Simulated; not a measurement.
# ScF3: optical spectrum with PBEsol+D4+U

The system is ScF3.

```
Sc F
1.0
     4.01245    0.00000    0.00000
     0.00000    4.01245    0.00000
     0.00000    0.00000    4.01245
Sc F
1 3
Cartesian
  0.0000 0.0000 0.0000
  0.0000 0.0000 2.0062
  0.0000 2.0062 0.0000
  2.0062 0.0000 0.0000
```

```yaml
Program: an electronic-structure code
Task: optical spectrum
Functional: PBEsol
Dispersion: D4
Potentials_or_basis: all-electron LAPW, relativistic spinors
Cutoff: 387 eV (chosen from the basis error)
Basis_error_allowed: 0.001 eV/atom
k_mesh: 5 × 5 × 5
Occupations: fixed
Spin: spin-orbit coupling, no magnetisation
Hubbard_terms: Sc d U = 4.5 eV
Start_of_the_occupations: auto
Double_counting: fll
Hubbard_projectors: ortho-atomic
Empty_bands_summed_for_spectra_up_to: 6 eV
Optics_k_mesh: 5 × 5 × 5
Broadening: 0.2 eV
```

```
Band gap on the k mesh : 7.44 eV, indirect (least direct gap 7.93 eV)
```

Levels at points of the mesh, in eV from the valence-band top:
```
           k point  band 37  band 38  band 39  band 40  band 41  band 42  band 43  band 44
(0.00, 0.00, 0.00)    -0.49    -0.49    -0.49    -0.49     7.44     7.44     7.44     7.44
```

Dielectric function (mean over the directions given):
```csv
energy (eV),real part,imaginary part
0.30,1.93,0.00
0.60,1.93,0.00
0.90,1.93,0.00
1.20,1.94,0.00
1.50,1.94,0.00
1.80,1.95,0.00
2.10,1.96,0.00
2.40,1.97,0.00
2.70,1.99,0.00
3.00,2.00,0.00
3.30,2.02,0.00
3.60,2.04,0.00
3.90,2.07,0.00
4.20,2.09,0.00
4.50,2.13,0.00
4.80,2.16,0.00
5.10,2.21,0.00
5.40,2.26,0.00
5.70,2.32,0.00
6.00,2.40,0.00
```

Wall time 55 s on 2 threads of Arm Neoverse V1 (shared host), peak memory 0.58 GiB.

Caveat: local fields are left out; U is the effective U less J, on atomic orbitals that reach past the spheres; spectra need much finer meshes, so this one isn't converged; independent-particle spectra lack excitons; an odd mesh through Γ misses points on the zone boundary, where band edges often lie.
